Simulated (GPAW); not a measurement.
TmS in GPAW: convergence with plane-wave cutoff (eV)

Input of the first run (plane-wave cutoff (eV) 300); the others differ in this setting and in those tied to it:

Contents of run.py:

```python
from ase.dft.bandgap import bandgap
from ase.io import read, write
from ase.units import GPa
from gpaw import GPAW, PW

atoms = read('POSCAR')
atoms.set_initial_magnetic_moments([2.0, 0.0])

calc = GPAW(mode=PW(300),
            xc='PBE',
            kpts={'size': (7, 7, 7), 'gamma': True},
            occupations={'name': 'fermi-dirac', 'width': 0.05},
            nbands=29,
            convergence={'density': 1e-05, 'energy': 1e-05},
            maxiter=100,
            txt='gpaw.txt')
atoms.calc = calc
energy = atoms.get_potential_energy()
forces = atoms.get_forces()
stress = atoms.get_stress()
calc.write('gs.gpw')
write('result.traj', atoms)
print(f'Energy: {energy:.6f} eV')
print('Forces (eV/A):')
print(forces.round(4))
print('Stress (GPa):', (stress / GPa).round(3))
print('Moments:', calc.get_magnetic_moments().round(3))
print('Fermi level:', round(calc.get_fermi_level(), 4), 'eV')
print(f'Gap: {bandgap(calc)[0]:.4f} eV, direct: {bandgap(calc, direct=True)[0]:.4f} eV')
```

File POSCAR:

```
TmS
1.0
    0.0000000000      2.7033773361      2.7033773361
    2.7033773361      0.0000000000      2.7033773361
    2.7033773361      2.7033773361      0.0000000000
Tm S
1 1
Direct
    0.5000000000      0.5000000000      0.5000000000
    0.0000000000      0.0000000000      0.0000000000
```

Potentials or basis: GPAW PAW data sets (gpaw-data 1.2.1), pw.

Command:

```sh
$ OMP_NUM_THREADS=1 python run.py
```

The cell comes from a database or a generator and needn't be the stable form of this composition.

Hardware: 1 thread of Intel(R) Xeon(R) Platinum 8488C (Sapphire Rapids) (shared host).

Problem. The values tried are 300, 350, 400, 500, 600, 700, 800, 1000, 1200, loosest first. From which on does the pressure stay within 0.1 GPa of the tightest run that finished?

Solution. From 800 on.

```
plane-wave cutoff (eV)  energy less the tightest run, at zero smearing (meV/atom)  pressure (GPa)  largest site moment (μB)  SCF cycles  CPU time (s)  peak memory (GiB)
                   300                                                     194.64            6.70                      1.21          14            17               0.16
                   350                                                     151.97            5.89                      1.21          14            28               0.17
                   400                                                      93.26            5.66                      1.20          14            29               0.17
                   500                                                      26.82            7.71                      1.20          14            27               0.18
                   600                                                      19.95            8.03                      1.20          14            57               0.21
                   700                                                      10.14            7.89                      1.20          14            62               0.21
                   800                                                       4.31            8.18                      1.20          14            60               0.23
                  1000                                                       1.74            8.17                      1.20          14            88               0.27
                  1200                                                       0.00            8.27                      1.20          14            98               0.32
```

Against the tightest run, the largest site moment stays within 0.02 μB from 300 on. Not settled before the last step: the energy (to 1 meV/atom). The tightest run that finished is the yardstick and may itself not be fully converged.

Caveat, for the tightest run too: one-centre terms of the f shell are cut off; the magnetic or orbital state may not be the lowest; spin-orbit coupling is left out, which moves the levels of the heavy elements; without U or exact exchange the f levels are misplaced, which can close gaps and shift moments and volumes. The state reached can hang on the start; a lower one may exist.
